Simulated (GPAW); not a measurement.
# AgBr (Fm-3m) in GPAW: further runs, part 2 of 2

GPAW 26.7.0. The steps go on from the part before.

### Step 3. Density of states, PBEsol+U

Contents of run.py:

```python
import numpy as np
from ase.dft.bandgap import bandgap
from ase.io import read, write
from ase.units import GPa
from gpaw import GPAW, PW, setup_paths

setup_paths.insert(0, '.')

atoms = read('POSCAR')

calc = GPAW(mode=PW(600),
            xc='PBEsol',
            kpts={'size': (8, 8, 8), 'gamma': True},
            occupations={'name': 'fermi-dirac', 'width': 0.05},
            setups={'Ag': ':d,1.0'},
            nbands=23,
            convergence={'density': 1e-05, 'energy': 1e-05},
            maxiter=150,
            txt='gpaw.txt')
atoms.calc = calc
energy = atoms.get_potential_energy()
forces = atoms.get_forces()
stress = atoms.get_stress()
calc.write('gs.gpw')
write('result.traj', atoms)
print(f'Energy: {energy:.6f} eV')
print('Forces (eV/A):')
print(forces.round(4))
print('Stress (GPa):', (stress / GPa).round(3))
print('Fermi level:', round(calc.get_fermi_level(), 4), 'eV')
print(f'Gap: {bandgap(calc)[0]:.4f} eV, direct: {bandgap(calc, direct=True)[0]:.4f} eV')

dense = calc.fixed_density(kpts={'size': (12, 12, 12), 'gamma': True}, update_fermi_level=True,
                           nbands=35, convergence={'bands': 'CBM+6.0', 'eigenstates': 1e-6}, txt='dos.txt')
ef = dense.get_fermi_level()
dos = dense.dos(shift_fermi_level=False)
energies = np.linspace(ef - 14, ef + 6, 401)
spins = [None]
columns = [energies] + [dos.raw_dos(energies, spin=s, width=0.1) for s in spins]
for symbol, l in [('Ag', 0), ('Ag', 1), ('Ag', 2), ('Br', 0), ('Br', 1), ('Br', 2)]:
    for s in spins:
        columns.append(sum(dos.raw_pdos(energies, a=a.index, l=l, spin=s, width=0.1)
                           for a in atoms if a.symbol == symbol))
np.savetxt('dos.dat', np.array(columns).T, fmt='%.4f')
print('Fermi level on the dense mesh:', round(ef, 4), 'eV')
```

Contents of POSCAR:

```
AgBr
1.0
    0.0000000000      2.8701500000      2.8701500000
    2.8701500000      0.0000000000      2.8701500000
    2.8701500000      2.8701500000      0.0000000000
Ag Br
1 1
Direct
    0.0000000000      0.0000000000      0.0000000000
    0.5000000000      0.5000000000      0.5000000000
```

Potentials or basis: PAW data sets generated in the run's folder for this functional, pw.

Launch:

```sh
$ gpaw-setup -f PBEsol Ag Br
$ OMP_NUM_THREADS=1 python run.py
```

gpaw.txt:

```text
__  _  _
 | _ |_)|_||  |
 |__||  | ||/\| - 26.7.0

Input parameters:
  mode=PW(ecut=600.0),
  convergence={'density': 1e-05, 'energy': 1e-05},
  kpts=MonkhorstPack(size=(8, 8, 8), gamma=True),
  maxiter=150,
  nbands=23,
  occupations=Occupations(name='fermi-dirac', width=0.05),
  setups={'Ag': ':d,1.0'},
  xc=XC(name='PBEsol')

Diagonalizing LCAO Hamiltonian
Converting LCAO to pw mode

                Br

       Ag

Atoms  # Å, Bohr magnetons
|   | symbol |        x |        y |        z |    initial magnetic moments |
|---|--------|----------|----------|----------|-----------------------------|
| 0 |     Ag | 0.000000 | 0.000000 | 0.000000 | ( 0.0000,  0.0000,  0.0000) |
| 1 |     Br | 2.870150 | 2.870150 | 2.870150 | ( 0.0000,  0.0000,  0.0000) |

Unit cell  # Å
| periodic |        x |        y |        z |  lengths |    angles |
|----------|----------|----------|----------|----------|-----------|
|      yes | 0.000000 | 2.870150 | 2.870150 | 4.059005 | 60.000000 |
|      yes | 2.870150 | 0.000000 | 2.870150 | 4.059005 | 60.000000 |
|      yes | 2.870150 | 2.870150 | 0.000000 | 4.059005 | 60.000000 |

Number of symmetries: 48
Symmetry operations  # r_c * U_cc + t_c -> r_c
|    | kind |            matrix            |
|----|------|------------------------------|
|  0 |  σ   |  1, 0, 0,  1, 0,-1,  1,-1, 0 |
|  1 |  C2  |  1, 0, 0,  1,-1, 0,  1, 0,-1 |
|  2 |  E   |  1, 0, 0,  0, 1, 0,  0, 0, 1 |
|  3 |  σ   |  1, 0, 0,  0, 0, 1,  0, 1, 0 |
|  4 |  C4  |  1, 0,-1,  1, 0, 0,  1,-1, 0 |
|  5 |  S6  |  1, 0,-1,  1,-1, 0,  1, 0, 0 |
|  6 |  σ   |  1, 0,-1,  0, 1,-1,  0, 0,-1 |
|  7 |  C3  |  1, 0,-1,  0, 0,-1,  0, 1,-1 |
|  8 |  S6  |  1,-1, 0,  1, 0, 0,  1, 0,-1 |
|  9 |  C4  |  1,-1, 0,  1, 0,-1,  1, 0, 0 |
| 10 |  C3  |  1,-1, 0,  0,-1, 1,  0,-1, 0 |
| 11 |  σ   |  1,-1, 0,  0,-1, 0,  0,-1, 1 |
| 12 |  σ   |  0, 1, 0,  1, 0, 0,  0, 0, 1 |
| 13 |  C4  |  0, 1, 0,  0, 1,-1, -1, 1, 0 |
| 14 |  C3  |  0, 1, 0,  0, 0, 1,  1, 0, 0 |
| 15 |  S6  |  0, 1, 0, -1, 1, 0,  0, 1,-1 |
| 16 |  C2  |  0, 1,-1,  1, 0,-1,  0, 0,-1 |
| 17 |  σ   |  0, 1,-1,  0, 1, 0, -1, 1, 0 |
| 18 |  S4  |  0, 1,-1,  0, 0,-1,  1, 0,-1 |
| 19 |  C4  |  0, 1,-1, -1, 1, 0,  0, 1, 0 |
| 20 |  C3  |  0, 0, 1,  1, 0, 0,  0, 1, 0 |
| 21 |  σ   |  0, 0, 1,  0, 1, 0,  1, 0, 0 |
| 22 |  S6  |  0, 0, 1,  0,-1, 1, -1, 0, 1 |
| 23 |  C4  |  0, 0, 1, -1, 0, 1,  0,-1, 1 |
| 24 |  S4  |  0, 0,-1,  1, 0,-1,  0, 1,-1 |
| 25 |  C3  |  0, 0,-1,  0, 1,-1,  1, 0,-1 |
| 26 |  C2  |  0, 0,-1,  0,-1, 0, -1, 0, 0 |
| 27 |  S6  |  0, 0,-1, -1, 0, 0,  0,-1, 0 |
| 28 |  S4  |  0,-1, 1,  1,-1, 0,  0,-1, 0 |
| 29 |  C4  |  0,-1, 1,  0, 0, 1, -1, 0, 1 |
| 30 |  C2  |  0,-1, 1,  0,-1, 0,  1,-1, 0 |
| 31 |  σ   |  0,-1, 1, -1, 0, 1,  0, 0, 1 |
| 32 |  C3  |  0,-1, 0,  1,-1, 0,  0,-1, 1 |
| 33 |  S6  |  0,-1, 0,  0, 0,-1, -1, 0, 0 |
| 34 |  S4  |  0,-1, 0,  0,-1, 1,  1,-1, 0 |
| 35 |  C2  |  0,-1, 0, -1, 0, 0,  0, 0,-1 |
| 36 |  C2  | -1, 1, 0,  0, 1, 0,  0, 1,-1 |
| 37 |  S6  | -1, 1, 0,  0, 1,-1,  0, 1, 0 |
| 38 |  S4  | -1, 1, 0, -1, 0, 1, -1, 0, 0 |
| 39 |  C3  | -1, 1, 0, -1, 0, 0, -1, 0, 1 |
| 40 |  S6  | -1, 0, 1,  0, 0, 1,  0,-1, 1 |
| 41 |  C2  | -1, 0, 1,  0,-1, 1,  0, 0, 1 |
| 42 |  C3  | -1, 0, 1, -1, 1, 0, -1, 0, 0 |
| 43 |  S4  | -1, 0, 1, -1, 0, 0, -1, 1, 0 |
| 44 |  C2  | -1, 0, 0,  0, 0,-1,  0,-1, 0 |
| 45 |  i   | -1, 0, 0,  0,-1, 0,  0, 0,-1 |
| 46 |  σ   | -1, 0, 0, -1, 1, 0, -1, 0, 1 |
| 47 |  C2  | -1, 0, 0, -1, 0, 1, -1, 1, 0 |

BZ-sampling:
  Number of BZ points: 512
  Number of IBZ points: 29

  Monkhorst-Pack size: [8, 8, 8]
  Monkhorst-Pack shift: [0.0625, 0.0625, 0.0625]

K-points  # in reciprocal-cell coordinates
|     |                                coordinates |     weight |
|-----|--------------------------------------------|------------|
|   0 | (  0.00000000,   0.00000000,   0.00000000) | 0.00195312 |
|   1 | (  0.12500000,   0.12500000,   0.00000000) | 0.01171875 |
|   2 | (  0.12500000,   0.12500000,   0.12500000) | 0.01562500 |
|   3 | (  0.25000000,   0.12500000,   0.12500000) | 0.02343750 |
|   4 | (  0.25000000,   0.25000000,   0.00000000) | 0.01171875 |
|   5 | (  0.25000000,   0.25000000,   0.12500000) | 0.04687500 |
|   6 | (  0.25000000,   0.25000000,   0.25000000) | 0.01562500 |
|   7 | (  0.37500000,   0.25000000,  -0.37500000) | 0.04687500 |
|   8 | (  0.37500000,   0.25000000,   0.12500000) | 0.04687500 |
|   9 | (  0.37500000,   0.25000000,   0.25000000) | 0.04687500 |
| ... |                                            |            |
|  28 | (  0.50000000,   0.50000000,   0.50000000) | 0.00781250 |

Plane wave coefficients: 1604
Cutoff: 600.0 eV

Spin-components: 1 (collinear spins)
Bands:           23
Projectors:      11
Spin-degeneracy: 2
Datatype:        complex128

Parallelization:
  kpt:    1
  domain: 1
  band:   1

Density:
  Valence electrons: 24.0
  Components: 1
  Grid points: [24 24 24]
  Charge: 0.0  # |e|

Potential:
  Grid points: [24 24 24]

species:
  Ag:
    name:    Silver
    Z:       47.0
    valence: 17
    core:    30
    charge:  0.0  # [|e|]
    Hubbard: {U: 1.0,  # eV
              l: 2,
              scale: True}
    compensation charges:
      type: gauss
      rc: 0.40  # [Å]
      lmax: 2
    cutoffs:
      filter: 2.35  # [Å]
      core: 2.19  # [Å]
    projectors
    | kind |    occ | energy [eV] | rcut [Å] |
    |------|--------|-------------|----------|
    |   5s |  1.000 |      -4.417 |    1.286 |
    |   4p |  6.000 |     -58.524 |    1.328 |
    |   5p |  0.000 |      -0.670 |    1.328 |
    |   4d | 10.000 |      -7.455 |    1.180 |
    |    s |        |      22.795 |    1.286 |
    |    d |        |      19.756 |    1.180 |

    Using partial waves for Ag as LCAO basis

  Br:
    name:    Bromine
    Z:       35.0
    valence: 7
    core:    28
    charge:  0.0  # [|e|]
    compensation charges:
      type: gauss
      rc: 0.35  # [Å]
      lmax: 2
    cutoffs:
      filter: 1.98  # [Å]
      core: 2.38  # [Å]
    projectors
    | kind |    occ | energy [eV] | rcut [Å] |
    |------|--------|-------------|----------|
    |   4s |  2.000 |     -20.120 |    1.111 |
    |   4p |  5.000 |      -7.856 |    1.111 |
    |    s |        |       7.091 |    1.111 |
    |    p |        |      19.355 |    1.111 |
    |    d |        |       0.000 |    1.111 |

    Using partial waves for Br as LCAO basis

Reference energy: -215384.324141  # eV

eigensolver:
  PPCG
  Converge bands: occupied
  niter=2

density mixing:
  MSR1-Mixer
  Pratt-step length: 0.05
  Maximum mixing coefficient: 0.75
  Old densities: 10
  SVD Regularization: 0.005
  Good broyden scale: 1.0
  Trust region scale: 1.0
  Backstep threshold: 4.0
  History deletion threshold: 6.0
  Fourier metric: weight=20.0, sigma=0.015

occupation numbers:
  Fermi-Dirac:
    width: 0.0500  # eV

poisson solver:
  ecut: 4800.0  # eV

xc functional:
  name: PBEsol with 2 nearest neighbor stencil

convergence criteria:
- Maximum integral of absolute [dens]ity change: 1e-05 electrons / valence electron
- Maximum [total energy] change in last 3 cyles: 1e-05 eV / valence electron
- Maximum integral of absolute [eigenst]ate change: 4e-08 eV^2 / valence electron
maximum number of iterations: 150

SCF iterations
|iter     | |      energy | eigst |  dens |
|---------|-|-------------|-------|-------|
|iter:   1| |   -5.838405 | -0.84 |       |
|iter:   2| |   -5.825166 | -3.11 | -1.68 |
|iter:   3| |   -5.776407 | -2.86 | -1.72 |
|iter:   4| |   -5.775603 | -4.06 | -2.25 |
|iter:   5| |   -5.775671 | -4.99 | -2.76 |
|iter:   6| |   -5.775673c| -6.49 | -3.58 |
|iter:   7| |   -5.775675c| -7.35 | -3.86 |
|iter:   8| |   -5.775675c| -8.61c| -5.25c|

Converged in 8 steps
Energy contributions relative to reference atoms: (reference = -215384.324141)

Energy contributions:
  Kinetic:          13.211358
  Coulomb:         -12.564436
  Zero:             -0.011780
  External:          0.000000
  Xc:               -6.410808
  Entropy:          -0.000016
  Spinorbit:         0.000000
  ----------------------------
  Free energy:      -5.775683
  Extrapolated:     -5.775675

dipole moment: (-17.543870, -17.543870, -17.543870)  # |e|*Ang

Fermi level: 4.300
Eigenvalues  # (at kpt = [0.000, 0.000, 0.000])
| band index |      eig [eV] | occ [0-2] |
|------------|---------------|-----------|
|          0 |       -49.301 |     2.000 |
|        ... |               |           |
|          4 |         0.917 |     2.000 |
|          5 |         0.917 |     2.000 |
|          6 |         0.933 |     2.000 |
|          7 |         0.933 |     2.000 |
|          8 |         0.933 |     2.000 |
|          9 |         2.062 |     2.000 |
[... 8 lines left out ...]
|         18 |        15.799 |     0.000 |
|         19 |        15.799 |     0.000 |
|        ... |               |           |
|         22 |        21.379 |     0.000 |

Gap: 0.678 eV
Transition (v -> c):
  (s=0, k=28, n=11, [0.50, 0.50, 0.50]) -> (s=0, k=0, n=12, [0.00, 0.00, 0.00])
Direct/indirect transitions are different
Direct gap: 2.504 eV
Transition at: (s=0, k=0, n=11, [0.00, 0.00, 0.00])

Forces  # eV/Ang
|       x |        y |        z |
|---------|----------|----------|
| 0.00000 | -0.00000 | -0.00000 |  # Ag   0
| 0.00000 | -0.00000 |  0.00000 |  # Br   1

Stress tensor  # eV/Ang^3
|        x |         y |         z |
|----------|-----------|-----------|
| 0.007752 |  0.000000 |  0.000000 |
| 0.000000 |  0.007752 | -0.000000 |
| 0.000000 | -0.000000 |  0.007752 |

# Writing to gs.gpw (mode='')
```

What came out:

* Free energy: -5.7757 eV
* Pressure: -1.2 GPa
* Band gap on the k mesh: 0.68 eV, indirect (least direct gap 2.50 eV)

States per cell in windows of 1 eV (zero at the valence-band top; states under -8 eV left out):
```tsv
from (eV)	total
-8.0	0.00
-7.0	0.00
-6.0	0.13
-5.0	3.29
-4.0	2.66
-3.0	6.40
-2.0	2.00
-1.0	1.51
0.0	0.02
1.0	0.08
2.0	0.33
3.0	0.91
4.0	0.67
5.0	0.71
```

A k mesh can miss the band edges.

### Step 4. Density of states, PBEsol+U

Edit run.py of step 3 so:

```diff
@@ -14,3 +14,3 @@
             occupations={'name': 'fermi-dirac', 'width': 0.05},
-            setups={'Ag': ':d,1.0'},
+            setups={'Ag': ':d,2.0'},
             nbands=23,
```

POSCAR is that of step 3.

Launch:

```sh
$ gpaw-setup -f PBEsol Ag Br
$ OMP_NUM_THREADS=1 python run.py
```

Results (log left out):

* Free energy: -5.7856 eV
* Pressure: -1.0 GPa
* Band gap on the k mesh: 0.86 eV, indirect (least direct gap 2.55 eV)

Levels at points of the mesh, in eV from the valence-band top:
```tsv
k point	band 8	band 9	band 10	band 11	band 12	band 13	band 14	band 15	band 16	band 17
(0.00, 0.00, 0.00)	-3.11	-3.11	-1.68	-1.68	-1.68	0.86	10.04	10.04	10.04	11.22
(0.50, 0.50, 0.00)	-2.72	-2.72	-2.63	-2.60	-2.60	1.86	7.10	9.21	11.29	11.29
(0.50, 0.50, 0.50)	-2.82	-2.82	-2.38	0.00	0.00	3.86	6.89	6.97	6.97	12.32
```

States per cell in windows of 0.5 eV (zero at the valence-band top; states under -8 eV left out):
| from (eV) | total |
| --- | --- |
| -8.0 | 0.00 |
| -7.5 | 0.00 |
| -7.0 | 0.00 |
| -6.5 | 0.00 |
| -6.0 | 0.00 |
| -5.5 | 0.05 |
| -5.0 | 0.97 |
| -4.5 | 2.38 |
| -4.0 | 2.00 |
| -3.5 | 1.23 |
| -3.0 | 3.69 |
| -2.5 | 2.17 |
| -2.0 | 1.02 |
| -1.5 | 0.94 |
| -1.0 | 0.83 |
| -0.5 | 0.70 |
| 0.0 | 0.03 |
| 0.5 | 0.00 |
| 1.0 | 0.01 |
| 1.5 | 0.02 |
| 2.0 | 0.10 |
| 2.5 | 0.21 |
| 3.0 | 0.29 |
| 3.5 | 0.43 |
| 4.0 | 0.59 |
| 4.5 | 0.32 |
| 5.0 | 0.18 |
| 5.5 | 0.35 |

A k mesh can miss the band edges.

### Step 5. The runs side by side

```csv
level,U,gap on the mesh (eV),pressure (GPa)
PBEsol,-,0.49,-1.4
PBEsol+U,Ag d U = 1 eV,0.68,-1.2
PBEsol+U,Ag d U = 2 eV,0.86,-1.0
```

Alike in all rows: task density of states; potentials or basis PAW data sets generated in the run's folder for this functional, pw; no spin polarisation; cell as given; k mesh 8 × 8 × 8; cutoff (eV) 600; smearing fermi-dirac 0.05 eV.

On the cell as given the gap runs from 0.49 eV (PBEsol) to 0.86 eV (PBEsol+U). The pressure there spans -1.4 GPa (PBEsol) to -1.0 GPa (PBEsol+U); a positive pressure means that this level wants a larger cell, a negative one a smaller.

Absolute energies hang on the potentials; compare differences alone.
